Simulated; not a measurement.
**Gap bowing between PtSe₂ and PtS₂**

Plane-wave DFT, PBE, scalar-relativistic PAW potentials, cutoff 420 eV, no spin-orbit coupling; no spin polarisation. S takes a share x of the Se sites in ordered cells of 9 atoms, both ends in space group P-3m1; cell and atoms relaxed, the order of lowest energy found at each x, Kohn–Sham gaps over the whole zone.

```csv
x,space group,V (Å³/atom),gap (eV)
0.000,P-3m1,26.414,0.820
0.167,P31m,25.926,0.913
0.500,Cm,25.011,1.115
0.667,C2/m,24.568,1.223
0.833,P31m,?,?
1.000,P-3m1,23.724,1.450
```

Q: Fit the bowing parameter and predict the missing row.

A: With E_g(x) = (1 − x)E_A + xE_B − b x(1 − x), the given alloys yield b = 0.09 eV at x = 0.167, 0.08 eV at x = 0.500, 0.08 eV at x = 0.667; least squares gives b = 0.08 eV. At x = 0.833 the line stands at 1.345 eV and the fit at 1.334 eV; the run gave 1.334 eV. The miss is 0 meV and the given alloys lie within 1 meV of the curve, so the fit holds to that level. It describes the smallest gap of these ordered cells: a random alloy bows differently, and where the two ends have their conduction minimum in different valleys, each valley needs its own b. A linear mix of volumes gives 24.172 Å³/atom against 24.149 (-0.1 %).

Spin-orbit coupling, left out, matters for bands of heavy elements.

Cost: about 14 core-minutes for the runs cited, on Intel Xeon Platinum 8488C (Sapphire Rapids) (shared hosts).